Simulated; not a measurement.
Crystal: HfPd.

```
Hf Pd
1.0
     3.30558    0.00000    0.00000
     0.00000    3.30558    0.00000
     0.00000    0.00000    3.30558
Hf Pd
1 1
Direct
  0.00000 0.00000 0.00000
  0.50000 0.50000 0.50000
```

The cell comes from a database or a generator and needn't be the stable form of this composition.

Base run:

```yaml
Program: an electronic-structure code
Functional: LDA
Potentials_or_basis: built-in PAW
Cutoff: "420 eV (not typed: the program's choice for these potentials)"
k_mesh: 6 × 6 × 6
Occupations: fermi-dirac, width 0.05 eV
Spin: spin-orbit coupling, no magnetisation
```

Its results: band gap on the k mesh none (metal or under the smearing width); pressure -7.8 GPa.

**Question.** The run is repeated on the same cell with these changes: functional from LDA to PBEsol. What comes out?

**Answer.** Band gap on the k mesh none (metal or under the smearing width); pressure -3.1 GPa.

PBEsol binds less tightly than LDA, so the same cell stands under more pressure.

Caveats: the PAW data sets come from PBE, with cores solved anew for the run's functional, which leaves a small shift of forces and pressure.

Wall time of the runs with 2 atoms in the input: LDA band structure with spin-orbit coupling, 4.8 s; PBEsol band structure with spin-orbit coupling, 7.2 s. They ran on 2 threads of AMD EPYC 9R45 (Zen 5). Each time covers all that its run computed. The hosts were shared, so the times are rough. The program was a development build.
